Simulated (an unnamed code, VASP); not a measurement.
## Na2S in VASP and in the unnamed code

```
Na S
1.0
     3.28363    3.28363    0.00000
    -3.28363    3.28363    0.00000
     0.27862    0.27862    6.56725
Na S
4 2
Cartesian
  -1.4492 1.8345 4.9310
  1.8671 1.8671 4.9199
  1.6951 1.6951 1.6473
  -1.5558 1.7278 1.6363
  0.0000 0.0000 0.0000
  0.1393 3.4229 3.2836
```

Change from the starting cell: shear of c along a, cell held, atoms relaxed: +6.0 %.

Alike in both runs: functional PBE; k mesh 6 × 6 × 4; occupations gaussian, width 0.02 eV; no spin polarisation.

The unnamed code relaxed the structure, and its values are those at the end. VASP's run is a single point on that final structure, the one shown.

|  | VASP | unnamed code |
| --- | --- | --- |
| version | VASP 6.6.1 | unnamed code |
| potentials or method | VASP PAW PBE potentials, release 64 (Na_pv, S) | scalar-relativistic, plane waves, PAW |
| plane-wave cutoff (eV) | 520 | 420 |
| valence electrons in the cell | 40 | 48 |

|  | VASP | unnamed code | unnamed code less VASP |
| --- | --- | --- | --- |
| gap on the k mesh at the Fermi level (eV) | 2.35 | 2.36 | +0.003 |
| least direct gap on the mesh (eV) | 2.35 | 2.36 | +0.003 |
| pressure (GPa) | 0.1 | 0.1 | -0.01 |
| rms of the force components (eV/Å) | 0.004 | 0.004 | -0.0001 |

The functional is the same, so the differences come from potentials, cutoffs and numerics. The two sets of potentials don't hold the same shells in valence. The unnamed code warned: «stress_scf_threshold_loose».
